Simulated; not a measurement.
Runs of the program on EuNiGe3. The structure is tetragonal, space group I4mm (No. 107). The conventional cell has a = 4.332 Å, b = 4.332 Å, c = 9.813 Å, α = 90.00°, β = 90.00°, γ = 90.00°. Eu (site symmetry 4mm) is surrounded by 12 Ge at 3.17 to 3.30 Å and 5 Ni at 3.38 to 3.42 Å. Ge (site symmetry 4mm) is surrounded by 1 Ni at 2.33 Å. Ge (site symmetry 2mm) has 2 Ni at 2.37 Å and 2 Ge at 2.70 Å as nearest neighbours. Ni (site symmetry 4mm) has 5 Ge at 2.33 to 2.37 Å as nearest neighbours. The cell is a database's computed one.

| task | level | spin | cell | k mesh | smearing | points for each segment of the path | gap on the mesh (eV) | pressure (GPa) | moment (μB) | relaxed volume (Å³/atom) | largest force (eV/Å) |
| --- | --- | --- | --- | --- | --- | --- | --- | --- | --- | --- | --- |
| single point | PBE | collinear, ferromagnetic start | as given | 9 × 9 × 9 | gaussian 0.014 eV | - | none | 1.8 | 6.78 | - | 0.12 |
| single point | PBE | collinear, ferromagnetic start | as given | 9 × 9 × 9 | gaussian 0.013 eV | - | none | 1.8 | 6.78 | - | 0.12 |
| single point | PBE | collinear, ferromagnetic start | as given | 9 × 9 × 9 | gaussian 0.011 eV | - | none | 1.8 | (d) | - | 0.12 |
| band structure | LDA | non-collinear, ferromagnetic start, SOC | as given | 7 × 7 × 7 | fermi-dirac 0.05 eV | 14 | none | -5.7 | 6.65 | - | 0.24 |
| band structure | PBE | collinear, ferromagnetic start | as given | 9 × 9 × 9 | fermi-dirac 0.05 eV | 14 | none | 1.8 | 6.75 | - | 0.11 |
| relaxation of cell and atoms | PBE+D3(BJ) | collinear, ferromagnetic start | relaxed | 9 × 9 × 9 | fermi-dirac 0.05 eV | - | none | 0.0 | 6.75 | 18.09 | - |
| relaxation of cell and atoms | LDA | collinear, ferromagnetic start | relaxed | 9 × 9 × 9 | fermi-dirac 0.05 eV | - | - | 0.0 | 6.73 | (a) | - |
| band structure | RPBE | collinear, ferromagnetic start | as given | 9 × 9 × 9 | fermi-dirac 0.05 eV | 14 | none | 4.4 | 6.76 | - | 0.11 |
| band structure | PBEsol | collinear, ferromagnetic start | as given | 9 × 9 × 9 | fermi-dirac 0.05 eV | 14 | none | -2.7 | 6.75 | - | 0.17 |
| relaxation of cell and atoms | PBEsol | collinear, ferromagnetic start | relaxed | 9 × 9 × 9 | fermi-dirac 0.05 eV | - | - | 0.0 | 6.74 | 17.86 | 0.01 |
| band structure | PBEsol | non-collinear, ferromagnetic start, SOC | as given | 7 × 7 × 7 | fermi-dirac 0.05 eV | 14 | none | -2.8 | (c) | - | (b) |

Alike in all rows: potentials or basis built-in PAW; cutoff (eV) 420.

Task: Fill in the values left out.

Result: (a) 17.31; (b) 0.18; (c) 6.66; (d) 6.77.

Caveats: without U or exact exchange the f levels are misplaced, which can close gaps and shift moments and volumes; spin-orbit coupling is left out, which moves the levels of the heavy elements (some runs); the PAW data sets come from PBE, with cores solved anew for the run's functional, which leaves a small shift of forces and pressure (some runs); the plane-wave basis is chosen anew once the cell has moved, so the energies of steps on either side of that aren't comparable (some runs); the thresholds are loose for stress (some runs); pairwise dispersion overbinds metals, which lowers pressure and volume (some runs).

A k mesh can miss the band edges, and rows without SOC leave out spin-orbit coupling on Eu, Ge.

A gap of «none» marks a metal or a gap under the smearing width.

Timing: 11 timed runs behind this (inputs of 5 atoms) took 39 s to 3.1 min of wall time each (median 65 s), on 2 threads of AMD EPYC 9R45 (Zen 5) or Intel Xeon Platinum 8488C (Sapphire Rapids). For example: RPBE band structure, 39 s; PBE single point (3 runs), 42 to 57 s each; PBE band structure, 65 s; PBEsol band structure with spin-orbit coupling, 1.7 min; LDA cell relaxation, 1.8 min; PBE+D3(BJ) cell relaxation, 3.1 min. Launch command: `dft run input.yaml --threads 2 --pin off --max-ram 5632MiB --backend cpu --events-out ev --progress --plain --runs-dir out`. This isn't a like-for-like benchmark. The hosts were shared, so the times are rough. The program was a development build.
